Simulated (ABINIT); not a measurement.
Runs of ABINIT 10.8.3 (patched build) on SbAs. The structure is trigonal, space group R3m (No. 160). The conventional cell has a = 4.065 Å, b = 4.065 Å, c = 11.150 Å, α = 90.00°, β = 90.00°, γ = 120.00°. Sb (site symmetry 3m) has 3 As at 2.73 Å as nearest neighbours. Around As (site symmetry 3m) lie 3 Sb at 2.73 Å. The cell is a database's computed one.

| task | level | potentials or basis | cell | k mesh | cutoff (eV) | fine-grid cutoff | cutoff smearing ecutsm (Ha) | stop of the response cycle (tolvrs) | acoustic sum rule (asr) | q points | gap on the mesh (eV) | pressure (GPa) | largest force (eV/Å) |
| --- | --- | --- | --- | --- | --- | --- | --- | --- | --- | --- | --- | --- | --- |
| single point | PBEsol | JTH PAW PBE v2.0 sp | as given | 6 × 6 × 6 | 299 | 598.65 eV | - | - | - | - | none | - | 0.12 |
| phonons | PBEsol | PseudoDojo NC SR PBEsol v0.4.1 standard | cell relaxed at zero pressure by an earlier run | 6 × 6 × 6 | 1143 | - | 0.5 | 1e-08 | 1 | - | none | 0.0 | - |
| phonons at a zone-boundary q | LDA | PseudoDojo NC SR LDA v0.4.1 standard | as given | 6 × 6 × 6 | 1088 | - | - | 1e-08 | - | ["F"] | none | -3.3 | 0.04 |
| single point | PBEsol | PseudoDojo NC SR PBEsol v0.4.1 standard | as given | 6 × 6 × 6 | 1034 | - | - | - | - | - | none | -2.7 | (b) |
| single point | LDA | PseudoDojo NC SR LDA v0.4.1 standard | cell relaxed | 6 × 6 × 6 | 1143 | - | - | - | - | - | none | 0.0 | - |
| single point | LDA | PseudoDojo NC SR LDA v0.4.1 standard | as given | 6 × 6 × 6 | 1088 | - | - | - | - | - | none | -3.3 | 0.04 |
| optical spectrum | LDA | PseudoDojo NC SR LDA v0.4.1 standard | as given | 8 × 8 × 8 | 1088 | - | - | - | - | - | none | -3.2 | (a) |
| single point | PBEsol | PseudoDojo NC SR PBEsol v0.4 stringent | as given | 6 × 6 × 6 | 1306 | - | - | - | - | - | none | -2.7 | 0.05 |
| single point | PBEsol | JTH PAW PBE v2.0 sp | cell relaxed | 6 × 6 × 6 | 408 | 816.342 eV | - | - | - | - | none | 0.0 | - |
| phonon dispersion | PBEsol | JTH PAW PBE v2.0 sp | cell relaxed at zero pressure by an earlier run | 6 × 6 × 6 | 408 | 816.342 eV | 0.5 | 1e-08 | 1 | - | none | 0.0 | - |

Alike in all rows: no spin polarisation; smearing fermi-dirac 0.05 eV.

Problem. Estimate the missing entries.

Solution. (a) 0.01; (b) 0.07.

Caveats: the PAW data sets were made with another functional, which shifts forces and pressure a little (some runs); this set keeps more shells in the core, which shifts pressures and gaps (some runs); the mesh is coarse for a metal's response (some runs); the intraband (Drude) term is left out (some runs); spectra need much finer meshes, so this one isn't converged (some runs); independent-particle spectra lack excitons (some runs).

A k mesh can miss the band edges, and the runs leave out spin-orbit coupling on As, Sb.

A gap of «none» marks a metal or a gap under the smearing width.

The runs don't all hold the same shells in valence.

Time and hardware: 10 timed runs behind this needed 5 s to 12 min of wall time each (median 53 s), on 1 to 4 threads or MPI ranks of various AMD EPYC, Arm Neoverse and Intel Xeon processors. Among them: PBEsol single point (4 runs, 2 atoms), 5 to 59 s each on 4 MPI ranks; LDA single point (2 runs, 2 atoms), 26 to 47 s each on 4 MPI ranks; PBEsol phonon run, 2.9 min on 4 MPI ranks. Launch command of the longest: `mpirun --bind-to none -np 4 abinit run.abi > log 2>&1`. This isn't a like-for-like benchmark. The hosts were shared, so the times are rough.
